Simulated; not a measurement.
**Strain and the gap of TiNI (Pmmn)**

TiNI (started from an entry of an open crystallographic database), relaxed with r2SCAN+rVV10. The symmetry is Pmmn (No. 59, orthorhombic); conventional cell a = 3.523 Å, b = 3.928 Å, c = 9.021 Å, 20.81 Å³ an atom. Ti has 4 N at 2.00–2.03 Å and 2 I at 2.81 Å and 4 Ti at 2.99 Å; I has 2 Ti at 2.81 Å; N has 4 Ti at 2.00–2.03 Å.

The axes x, y and z are those of this cell:
```xyz
6
Lattice="3.5232 0.0000 0.0000 0.0000 3.9279 0.0000 0.0000 0.0000 9.0212" Properties=species:S:1:pos:R:3 pbc="T T T"
Ti    0.0000    1.9639    0.7014
Ti    1.7616    0.0000    8.3198
I     1.7616    1.9639    2.8920
I     0.0000    0.0000    6.1292
N     1.7616    1.9639    8.7141
N     0.0000    0.0000    0.3071
```

Unstrained: HSE06 gives a direct gap of 0.557 eV at Γ. Meshes: HSE06 4×4×2. Strains are changes of length per length, and xy shears are angles. After each strain the atoms were relaxed again with r2SCAN+rVV10 within the symmetry that the strain leaves, so tilts or polar shifts that break it weren't tested; points keep the names that they have in the unstrained zone. No spin polarisation and no zero-point or thermal motion.

Changes of the least gap in eV (an overlap counts as a negative gap):
```json
{"strain": "xy shear, engineering strain (angle) +3.73 %", "volume change (%)": "0.0", "space group": "P2/c", "HSE06": "-0.015"}
{"strain": "epitaxial +3.71 % in the xy plane, free normal strain -2.65 %", "volume change (%)": "+4.7", "space group": "Pmmn", "HSE06": "+0.040"}
{"strain": "isotropic -3.03 % on every length", "volume change (%)": "-8.8", "space group": "Pmmn", "HSE06": "-0.054"}
```

Xy shear, engineering strain (angle) +3.73 %. HSE06: the gap goes from 0.557 to 0.542 eV (-0.015 eV).

Epitaxial +3.71 % in the xy plane, free normal strain -2.65 %. HSE06: the gap goes from 0.557 to 0.597 eV (+0.040 eV).

Isotropic -3.03 % on every length. HSE06: the gap goes from 0.557 to 0.503 eV (-0.054 eV). For HSE06, dE_g/d ln V = 0.6 eV over this step.

Spin-orbit coupling is left out, which matters wherever the heavy atoms make up the band edges.

The meshes of the hybrids are coarse, so their gaps aren't converged to the digits shown.

Timing: 4 timed runs behind this (HSE06 single point; inputs of 6 atoms) took 86 s to 1.9 min of wall time each, on 4 threads of Arm Neoverse V1. Launch command: `dft run input.yaml --threads 4 --pin off --max-ram 4608MiB --backend cpu --events-out ev --progress --plain --runs-dir out`. The hosts were shared, so the times are rough. The program was a development build.
